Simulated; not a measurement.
**RbSb2PO8 — Sb-121 nuclear quadrupole resonance**

Cell: a computed structure from the Materials Project (it need not be an observed phase), taken as it stands.

```cif
data_RbSb2PO8
_symmetry_space_group_name_H-M 'Cc'
_symmetry_Int_Tables_number 9
_cell_length_a 12.6850
_cell_length_b 7.2300
_cell_length_c 15.2659
_cell_angle_alpha 90.000
_cell_angle_beta 96.582
_cell_angle_gamma 90.000
loop_
_atom_site_label
_atom_site_type_symbol
_atom_site_symmetry_multiplicity
_atom_site_Wyckoff_symbol
_atom_site_fract_x
_atom_site_fract_y
_atom_site_fract_z
Rb1 Rb 4 a 0.1980 0.8793 0.9204
Rb3 Rb 4 a 0.1396 0.8804 0.6469
Sb5 Sb 4 a 0.4160 0.6272 0.7854
Sb7 Sb 4 a 0.4901 0.8677 0.5954
Sb9 Sb 4 a 0.4187 0.1273 0.7786
Sb11 Sb 4 a 0.8437 0.8685 0.9685
P13 P 4 a 0.7676 0.8876 0.6380
P15 P 4 a 0.5667 0.8885 0.9257
O17 O 4 a 0.5559 0.9516 0.3573
O19 O 4 a 0.5059 0.6831 0.6919
O21 O 4 a 0.3298 0.1796 0.8736
O23 O 4 a 0.5382 0.7003 0.8801
O25 O 4 a 0.3521 0.8781 0.7796
O27 O 4 a 0.4956 0.9228 0.0002
O29 O 4 a 0.6521 0.8658 0.5961
O31 O 4 a 0.7798 0.9483 0.2044
O33 O 4 a 0.3346 0.8327 0.5592
O35 O 4 a 0.4831 0.3782 0.7851
O37 O 4 a 0.6824 0.8701 0.9684
O39 O 4 a 0.2951 0.2011 0.6857
O41 O 4 a 0.4987 0.3356 0.0055
O43 O 4 a 0.8337 0.9242 0.3855
O45 O 4 a 0.4975 0.0799 0.6757
O47 O 4 a 0.8392 0.9190 0.5634
```

One atom of each set is listed; the run and its k-mesh use a cell of 48 atoms with edges of 7.30, 7.30, 15.27 Å.

Computed with an electronic-structure code: DFT, r2SCAN, plane waves and PAW, scalar-relativistic, 500 eV cutoff, Γ-centred 4×4×2 k-points, Fermi–Dirac smearing 0.02 eV.

Sb-121: I = 5/2, Q = -543.0 mb (year-2017 value). Static lattice, zero field.

Problem. At which frequencies do the Sb-121 NQR lines lie?

Solution. For I = 5/2 and η = 0 the lines are 3|C_Q|/20 and twice that; η pulls their ratio below 2.

```json
{"site": "Sb5", "atoms": "2", "V_zz (10²¹ V/m²)": "17.44", "C_Q (MHz)": "-229", "η": "0.29", "line frequencies (MHz)": "37.3, 67.6"}
{"site": "Sb7", "atoms": "2", "V_zz (10²¹ V/m²)": "-12.95", "C_Q (MHz)": "170", "η": "0.31", "line frequencies (MHz)": "28.1, 50.1"}
{"site": "Sb9", "atoms": "2", "V_zz (10²¹ V/m²)": "16.98", "C_Q (MHz)": "-223", "η": "0.27", "line frequencies (MHz)": "36.0, 65.9"}
{"site": "Sb11", "atoms": "2", "V_zz (10²¹ V/m²)": "-12.94", "C_Q (MHz)": "170", "η": "0.27", "line frequencies (MHz)": "27.5, 50.2"}
```

Problem. And for ¹²³Sb (I = 7/2, Q = -692.0 mb) on Sb5?

Solution. C_Q scales with Q to -292 MHz, with lines at 26.3, 40.2, 62.0 MHz.

At this cell the r2SCAN pressure is -6 GPa, so with r2SCAN the cell would shrink if it were relaxed. The entry's cell may itself be off. The largest force is 0.7 eV/Å, so the atoms aren't at the calculated equilibrium and relaxing them would move these values. Without spin–orbit coupling (the program notes it for Sb) the gradients can shift by some per cent, and by up to a factor of two, as the program warns. With these PAW files V_zz is typically within 2 to 3 % of all-electron values, but misses above 10 % occur on Sb.

The run behind this (48 atoms in its input) took 37 min of wall time on one thread of Arm Neoverse N1, with a peak memory of 2.8 GiB. Launch command: `dft run input.yaml --threads 1 --pin off --max-ram 3072MiB --backend cpu --events-out ev --progress --plain --runs-dir out`. The host was shared, so the time is rough. The program was a development build.
